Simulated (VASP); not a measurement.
The system is Al15AuO24 (a cell with a defect) (Corundum).

```
Au Al O
1.0
    -4.76050   -2.74848    4.33187
     4.76050   -2.74848    4.33187
     0.00000    5.49695    4.33187
Au Al O
1 15 24
Direct
  0.35216 0.35216 0.35216
  0.85216 0.85216 0.35216
  0.85216 0.35216 0.85216
  0.35216 0.85216 0.85216
  0.14784 0.14784 0.14784
  0.64784 0.64784 0.14784
  0.64784 0.14784 0.64784
  0.14784 0.64784 0.64784
  0.64784 0.64784 0.64784
  0.14784 0.14784 0.64784
  0.14784 0.64784 0.14784
  0.64784 0.14784 0.14784
  0.85216 0.85216 0.85216
  0.35216 0.35216 0.85216
  0.35216 0.85216 0.35216
  0.85216 0.35216 0.35216
  0.59666 0.40334 0.75000
  0.09666 0.90334 0.75000
  0.09666 0.40334 0.25000
  0.59666 0.90334 0.25000
  0.75000 0.59666 0.40334
  0.25000 0.09666 0.40334
  0.25000 0.59666 0.90334
  0.75000 0.09666 0.90334
  0.40334 0.75000 0.59666
  0.90334 0.25000 0.59666
  0.90334 0.75000 0.09666
  0.40334 0.25000 0.09666
  0.40334 0.59666 0.25000
  0.90334 0.09666 0.25000
  0.90334 0.59666 0.75000
  0.40334 0.09666 0.75000
  0.25000 0.40334 0.59666
  0.75000 0.90334 0.59666
  0.75000 0.40334 0.09666
  0.25000 0.90334 0.09666
  0.59666 0.25000 0.40334
  0.09666 0.75000 0.40334
  0.09666 0.25000 0.90334
  0.59666 0.75000 0.90334
```

Base run:

```yaml
Program: VASP 6.6.1
Functional: PBE
Potentials_or_basis: VASP PAW PBE potentials, release 64 (Au, Al, O)
Cutoff: 520 eV
k_mesh: 3 × 3 × 3
Occupations: fermi-dirac, width 0.01 eV
Spin: no spin polarisation
```

Its results: band gap on the k mesh none (metal or under the smearing width); pressure 20.4 GPa; largest force 8.158 eV/Å.

Q: The run is repeated on the same cell with these changes: potentials or basis from VASP PAW PBE potentials, release 64 (Au, Al, O) to VASP PAW PBE potentials, release 64 (Ga_d, Al, O); further incar settings from LREAL = Auto; ALGO = Fast; EDIFF = 1e-07; NBANDS = 126 to LREAL = Auto; ALGO = Fast; EDIFF = 1e-06; NBANDS = 127; valence electrons from 200 to 202. What comes out?

A: Band gap on the k mesh 6.09 eV, direct; pressure 10.0 GPa; largest force 1.687 eV/Å.

Caveats: so large a pressure means that the cell lies far from this level's equilibrium, or that cutoff or potentials fall short (some runs).

A k mesh can miss the band edges.

Not every run made on this cell is shown here.

Time and hardware: of two timed runs behind this (PBE single point; inputs of 40 atoms), the shorter needed 9.5 min of wall time and the longer 14 min, on one MPI rank of Intel Xeon Platinum 8259CL (Skylake/Cascade Lake) or Intel Xeon Platinum 8488C (Sapphire Rapids). Launch command: `mpirun -np 1 vasp_std > vasp.out`. The hosts were shared with other jobs.
